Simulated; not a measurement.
**From three elastic constants to directional properties of Bi$_{2}$Pt**

Level of theory: DFT PBEsol, scalar-relativistic, plane waves, PAW. Settings: 420 eV plane-wave cutoff, Γ-centred 6×6×6 mesh, Fermi-Dirac smearing of 0.15 eV. No spin polarisation.

The cell, relaxed at this level:
```yaml
crystal:
  lattice:
    - [6.72575, 0.00000, 0.00000]
    - [0.00000, 6.72575, 0.00000]
    - [0.00000, 0.00000, 6.72575]
  atoms:
    - { symbol: Bi, position: [0.36998, 0.36998, 0.36998] }
    - { symbol: Bi, position: [0.13002, 0.63002, 0.86998] }
    - { symbol: Bi, position: [0.86998, 0.13002, 0.63002] }
    - { symbol: Bi, position: [0.63002, 0.86998, 0.13002] }
    - { symbol: Bi, position: [0.63002, 0.63002, 0.63002] }
    - { symbol: Bi, position: [0.86998, 0.36998, 0.13002] }
    - { symbol: Bi, position: [0.13002, 0.86998, 0.36998] }
    - { symbol: Bi, position: [0.36998, 0.13002, 0.86998] }
    - { symbol: Pt, position: [0.00000, 0.00000, 0.00000] }
    - { symbol: Pt, position: [0.50000, 0.00000, 0.50000] }
    - { symbol: Pt, position: [0.50000, 0.50000, 0.00000] }
    - { symbol: Pt, position: [0.00000, 0.50000, 0.50000] }
```

In a metal, frequencies and elastic constants depend on the k mesh and the smearing, soft modes and shear constants most. Spin–orbit coupling is left out, which can shift energies with elements as heavy as these.

With ions relaxed, on the cubic axes: C11 = 148.7, C12 = 66.9, C44 = 23.3 GPa. The density is 13.384 g/cm³.

**Question.** Is the crystal stable against strain, and how anisotropic is it?

**Answer.** Born's conditions hold: C11 + 2C12 = 282.4, C11 − C12 = 81.8 and C44 = 23.3 GPa are all positive. B = (C11 + 2C12)/3 = 94.1 GPa. The two shear moduli are C44 and C′ = (C11 − C12)/2 = 40.9 GPa, so Zener's ratio is A = C44/C′ = 0.57: the shear C44 is the soft one, as in NaCl, KCl, the halide perovskites and the bcc metals V, Nb, Cr and Mo. The Cauchy pressure C12 − C44 is 43.6 GPa; it would vanish for pair forces between atoms on inversion centres at zero pressure, and a positive value is usual with metallic or many-body binding, and where atoms off inversion centres relax under shear, which lowers C44.

**Question.** Give the sound speeds along the three symmetry directions.

**Answer.** The Christoffel equation gives ρv² for each branch:
```tsv
direction	branch	ρv²	GPa	v (m/s)
[100]	L	C11	148.7	3333
[100]	T (×2)	C44	23.3	1319
[110]	L	(C11 + C12 + 2C44)/2	131.1	3129
[110]	T, u ∥ [001]	C44	23.3	1319
[110]	T, u ∥ [1-10]	(C11 − C12)/2	40.9	1748
[111]	L	(C11 + 2C12 + 4C44)/3	125.2	3059
[111]	T (×2)	(C11 − C12 + C44)/3	35.0	1618
```

**Question.** How does Young's modulus depend on direction?

**Answer.** Inverting gives S11 = 9.329, S12 = -2.894, S44 = 42.918 TPa⁻¹. Along a unit vector (l, m, n), 1/E = S11 − 2(S11 − S12 − S44/2)(l²m² + m²n² + n²l²), where the last bracket is 0, 1/4 and 1/3 for [100], [110] and [111]: E = 107, 72 and 65 GPa. With A < 1 the cube edge is stiffest. For a film on (001), the biaxial modulus is C11 + C12 − 2C12²/C11 = 155 GPa and the normal strain is −2C12/C11 = -0.90 times the in-plane one.

Cost: 2 runs of about 100 core-minutes in all, on Arm Neoverse V2 (shared hosts).